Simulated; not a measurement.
Input deck for the program, then the block of the output on the nuclei.

The cell is a computed structure from the Materials Project (it need not be an observed phase).

```yaml
crystal:
  lattice:
    - [0.0, 5.06841914, 5.06841914]
    - [5.06841914, 0.0, 5.06841914]
    - [5.06841914, 5.06841914, 0.0]
  atoms:
    - { symbol: Sn, position: [0.0, 0.0, 0.0] }
    - { symbol: H, position: [0.8083232167, 0.8083232167, 0.57503035] }
    - { symbol: H, position: [0.8083232167, 0.57503035, 0.8083232167] }
    - { symbol: H, position: [0.57503035, 0.8083232167, 0.8083232167] }
    - { symbol: H, position: [0.8083232167, 0.8083232167, 0.8083232167] }
    - { symbol: H, position: [0.1916767833, 0.1916767833, 0.42496965] }
    - { symbol: H, position: [0.1916767833, 0.42496965, 0.1916767833] }
    - { symbol: H, position: [0.42496965, 0.1916767833, 0.1916767833] }
    - { symbol: H, position: [0.1916767833, 0.1916767833, 0.1916767833] }
    - { symbol: "N", position: [0.75, 0.75, 0.75] }
    - { symbol: "N", position: [0.25, 0.25, 0.25] }
    - { symbol: Cl, position: [0.75929248, 0.75929248, 0.24070752] }
    - { symbol: Cl, position: [0.24070752, 0.75929248, 0.24070752] }
    - { symbol: Cl, position: [0.75929248, 0.24070752, 0.24070752] }
    - { symbol: Cl, position: [0.24070752, 0.24070752, 0.75929248] }
    - { symbol: Cl, position: [0.75929248, 0.24070752, 0.75929248] }
    - { symbol: Cl, position: [0.24070752, 0.75929248, 0.75929248] }
kpoints:
  mp_grid: { grid: [5, 5, 5] }
scf:
  occupations: { method: fermi_dirac, width: 0.02 }
hamiltonian:
  xc: r2scan
  pseudopotentials: { kind: paw }
output:
  forces: true
  stress: true
  populations: true
  efg:
    quadrupole_moments_barn: { Sn: -0.132, H: 0.00285783, "N": 0.02044, Cl: -0.08112 }
    contact_densities: true
```

The quadrupole moment typed for Sn is that of the 23.9 keV Mössbauer state of ¹¹⁹Sn; the ground state has I = 1/2 and no quadrupole moment.

```sh
dft run input.yaml --threads 1 --pin off --max-ram 2560MiB --backend cpu --events-out ev --progress --plain --runs-dir out
```

Of the output, the block on the nuclei alone is shown; the set-up, the SCF iterations, energies, forces and stress are cut. One atom of each set with nearly equal values is shown.

```
--- PAW observables at the nuclei: V_zz in 10²¹ V/m², potentials from the cell's mean, atoms counted from 1 ---
  atom   1  Sn V_zz =    -0.000000   η = 0.0000   by run symmetry: forbidden   C_q = +0.0000 MHz
            electrostatic potential = -8163.919354 V   contact ρ = 1235481.511954 e/Å³
  atom   2  H  V_zz =    +3.166197   η = 0.0000   by run symmetry: allowed   C_q = +0.2188 MHz
            electrostatic potential = -34.405283 V   contact ρ = 2.968571 e/Å³
  atom  10  N  V_zz =    +0.000000   η = 0.0000   by run symmetry: forbidden   C_q = +0.0000 MHz
            electrostatic potential = -505.978077 V   contact ρ = 1407.412153 e/Å³
  atom  12  Cl V_zz =   +15.620497   η = 0.0000   by run symmetry: allowed   C_q = -30.6392 MHz
            electrostatic potential = -1771.878193 V   contact ρ = 24062.191804 e/Å³
```

The run took 36 s of wall time (37 s of CPU time) and 1.2 GiB at its peak, on 1 thread of Arm Neoverse V1 (aarch64; 8 cores open to the job, memory cap 2.5 GiB, no GPU), a shared host with a load of 0.8 a core.

Without spin–orbit coupling (the program notes it for Sn) the gradients can shift by some per cent, and by up to a factor of two, as the program warns. The lattice is static: at room temperature ammonium may turn and average the couplings of its hydrogen.
